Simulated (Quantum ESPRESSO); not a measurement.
# NaCrO2 under changes of volume

One of the cells (10.175 Å³/atom); the others are scaled copies at fixed shape and fractional positions:

```
Cr Na O
1.0
     1.49540    0.86337    5.25411
    -1.49540    0.86337    5.25411
     0.00000   -1.72674    5.25411
Cr Na O
1 1 2
Cartesian
  0.0000 0.0000 0.0000
  0.0000 0.0000 7.8812
  0.0000 0.0000 11.5507
  0.0000 0.0000 4.2116
```

The cell is a database's computed one.

* Program: Quantum ESPRESSO 7.5
* Functional: LDA
* Potentials or basis: PseudoDojo 0.4.1 SR LDA standard
* Cutoff: 1279 eV
* Density cutoff: 5116 eV
* k mesh: 6 × 6 × 6
* Occupations: fermi-dirac, width 0.05 eV
* Spin: collinear spin, ferromagnetic start
* Starting moments: [3.0, 0.0, 0.0, 0.0] μB

```tsv
volume (Å³/atom)	energy over the lowest point (meV/atom)	pressure (GPa)	gap on the mesh (eV)	largest force (eV/Å)
9.565	0.32	2.3	0.83	0.033
9.768	0.00	-1.7	0.90	0.223
9.972	?	?	?	?
10.175	13.25	-8.5	1.03	0.558
10.379	25.83	-11.3	1.10	0.704
10.582	41.80	-13.8	1.16	0.839
10.786	60.80	-16.1	1.21	0.962
```

Task: What does the run at 9.972 Å³/atom give?

Result: Energy over the lowest point 4.49 meV/atom; pressure -5.3 GPa; gap on the mesh 0.97 eV; largest force 0.398 eV/Å.

Worked out: A Birch-Murnaghan fit of order 3 (a polynomial in V^(-2/3)) to the other rows has its minimum at 9.68 Å³/atom with B0 = V·E''(V) = 189 GPa and B' = 4.6 at fixed shape and positions, which overstates the stiffness. It gives 4.50 meV/atom at 9.972 Å³/atom, against the run's 4.49, and -dE/dV = -5.3 GPa, against -5.3. A straight line through the other rows of the gap, of slope 3.2 eV per unit of ln V, gives 0.97 eV, against the run's 0.97.

Energies are extrapolated to zero smearing.

Caveats: a cell with one magnetic atom can't hold antiferromagnetic order, which such compounds often take.

A mesh can miss the band edges.

Run times: 7 timed runs behind this (LDA single point; inputs of 4 atoms) needed 3.5 to 4.3 min of wall time each (median 4 min), on one thread of AMD EPYC 7B13 (Zen 3). Launch command: `OMP_NUM_THREADS=1 pw.x -in pw.in > pw.out`. The hosts were shared with other jobs.
